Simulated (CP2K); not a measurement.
CuO:

```
Cu O
1.0
     2.98818    0.00000    0.00000
     1.13460    2.57764    0.00000
     1.49075    0.90810    5.20816
Cu O
2 2
Cartesian
  2.6890 1.8087 2.5281
  4.0662 2.5633 0.1269
  4.3426 2.5910 3.8503
  1.4453 0.8432 1.3070
```

The cell comes from a database or a generator and needn't be the stable form of this composition.

The cell isn't the ideal one: all atoms moved at random.

Base run:

- Program: CP2K 2026.2
- Functional: PBE
- Potentials or basis: POTENTIAL_UZH Cu GTH-PBE-q11, O GTH-PBE-q6; ccGRB-D basis
- Density cutoff: 9524 eV
- k mesh: 10 × 10 × 5
- Occupations: fermi-dirac, width 0.05 eV
- Spin: no spin polarisation

Its results: band gap on the k mesh none (metal or under the smearing width); pressure 0.9 GPa; largest force 1.986 eV/Å.

**Question.** The run is repeated on the same cell with these changes: potentials or basis from POTENTIAL_UZH Cu GTH-PBE-q11, O GTH-PBE-q6; ccGRB-D basis to POTENTIAL_UZH Cu GTH-PBE-q11, O GTH-PBE-q6; TZVP-MOLOPT-PBE-GTH basis; basis sets from Cu ccGRB-D-q11, O ccGRB-D-q6 to Cu TZVP-MOLOPT-PBE-GTH-q11, O TZVP-MOLOPT-PBE-GTH-q6. What comes out?

**Answer.** Band gap on the k mesh none (metal or under the smearing width); pressure -1.4 GPa; largest force 1.787 eV/Å.

Caveats: the basis of atomic orbitals isn't converged, which shifts pressures, moduli and gaps; the run has no spin polarisation; semilocal functionals often make such compounds metallic where correlation or magnetic order opens a gap, which also shifts bond lengths; forces of over 1 eV/Å show positions far from the minimum, so gaps and moduli don't describe the material at rest.

Cost: of two timed runs behind this (PBE single point; inputs of 4 atoms), the shorter took 53 s of wall time and the longer 2.9 min, on 2 MPI ranks of Arm Neoverse V1. Launch command: `OMP_NUM_THREADS=1 mpirun -n 2 cp2k.psmp -i cuo_scf.inp -o cuo_scf.out`. The hosts were shared, so the times are rough.
